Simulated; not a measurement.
The system is MnAu.

```
Au Mn
1.0
     3.20776    0.00000    0.00000
     0.00000    3.20776    0.00000
     0.00000    0.00000    3.20776
Au Mn
1 1
Direct
  0.00000 0.00000 0.00000
  0.50000 0.50000 0.50000
```

The cell comes from a database or a generator and needn't be the stable form of this composition.

- Program: an electronic-structure code
- Task: single point
- Functional: PBEsol
- Potentials or basis: built-in PAW
- Cutoff: 420 eV (not typed: the program's choice for these potentials)
- k mesh: 8 × 8 × 8
- Occupations: fermi-dirac, width 0.05 eV
- Spin: collinear spin, ferromagnetic start
- Starting moments: [0.0, 4.0] μB

On this cell: pressure -6.1 GPa; largest force zero by symmetry; net moment 4.06 μB per cell; site moments Au +0.08; Mn +3.88 μB; band gap on the k mesh none (metal or under the smearing width).

The same run follows on a disturbed copy (atoms moved at random, drawn with an rms of 0.05 Å):

```
Au Mn
1.0
     3.20776    0.00000    0.00000
     0.00000    3.20776    0.00000
     0.00000    0.00000    3.20776
Au Mn
1 1
Cartesian
  -0.0021 -0.0116 -0.0691
  1.6053 1.6502 1.5995
```

What changes?

The energy (extrapolated to zero smearing) moves by +7.2 meV/atom; pressure -5.7 GPa; largest force 0.336 eV/Å; net moment 4.06 μB per cell; site moments Au +0.09; Mn +3.86 μB; band gap on the k mesh none (metal or under the smearing width).

Forces on the atoms (eV/Å):
```
Au   0.014  0.225  0.250
Mn  -0.014 -0.225 -0.250
```

Stress tensor (GPa, compression positive):
```
-5.58  0.02  0.02
 0.02 -5.73  0.30
 0.02  0.30 -5.77
```

Caveats: the PAW data sets come from PBE, with cores solved anew for the run's functional, which leaves a small shift of forces and pressure.

Time and hardware: of two timed runs behind this (PBEsol single point; inputs of 2 atoms), the shorter took 6.4 s of wall time and the longer 1.7 min, on one thread of Intel Xeon at 2.3 GHz. Launch command: `dft run input.yaml --threads 1 --pin off --max-ram 3584MiB --backend cpu --events-out ev --progress --plain --runs-dir out`. The hosts were shared, and the program was a development build.
